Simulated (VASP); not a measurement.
# Core levels, initial state: cutoff far too low

Each of these inputs has this fault, where another one for the same material works. The last column compares the two results.

| Material | Functional | What happens |
|---|---|---|
| PtSe₂, P-3m1 (no. 164) | LDA | core level below the reference off by up to 2.642 eV |
| InP, F-43m (no. 216) | PBE | core level below the reference off by up to 4.308 eV |
| NiO, Fm-3m (no. 225) | PBEsol | core level below the reference off by up to 26.496 eV |
| PbTe, Fm-3m (no. 225) | PBE | core level below the reference off by up to 14.795 eV |
| MoSi₂, I4/mmm (no. 139) | LDA | core level below the reference off by up to 12.549 eV |
| RbCl, Fm-3m (no. 225) | PBEsol | core level below the reference off by up to 1.181 eV |
| CdTe, slab | LDA | core level below the reference off by up to 30.310 eV |
| Sb, R-3m (no. 166) | PBEsol | little changes: core level below the reference within 0.02 eV |

The input for PtSe₂ that works:

INCAR:
```
SYSTEM = PtSe2
  ALGO = Normal
  EDIFF = 1E-7
  ENCUT = 350
  GGA = CA
  ICORELEVEL = 1
  ISMEAR = 0
  KPAR = 2
  LASPH = .True.
  LCHARG = .False.
  LREAL = .False.
  LWAVE = .False.
  NELM = 120
  PREC = Accurate
  SIGMA = 0.02
```

KPOINTS:
```
Automatic mesh
0
Gamma
  7 7 4
  0 0 0
```

POSCAR:
```
PtSe2
1.0
    3.7240000000      0.0000000000      0.0000000000
   -1.8620000000      3.2250786037      0.0000000000
    0.0000000000      0.0000000000      5.0620000000
Pt Se
1 2
Direct
    0.0000000000      0.0000000000      0.0000000000
    0.6666666667      0.3333333333      0.7500000000
    0.3333333333      0.6666666667      0.2500000000
```

Commands:
```
cat potpaw_LDA.64/Pt/POTCAR potpaw_LDA.64/Se/POTCAR > POTCAR
mpirun -np 2 vasp_std > vasp.out
```

Changes against the working input:
```
- ENCUT = 350
+ ENCUT = 150
```

The working inputs serve as the yardstick here. Their own meshes and cutoffs needn't be converged.

Timing: 24 timed runs behind this (inputs of 2 to 6 atoms) took 2 s to 59 min of wall time each (median 16 s), on 2 to 4 MPI ranks of various AMD EPYC and Intel Xeon processors. Among them: PBE relaxation (2 runs, 2 atoms), 3.1 to 4.1 min each on 2 MPI ranks; PBEsol relaxation (3 runs, 2 atoms), 2.2 to 5.9 min each on 2 MPI ranks; LDA relaxation (3 runs, 3 to 6 atoms), 2.2 to 59 min each on 2 to 4 MPI ranks. This isn't a like-for-like benchmark. The hosts were shared, so the times are rough.
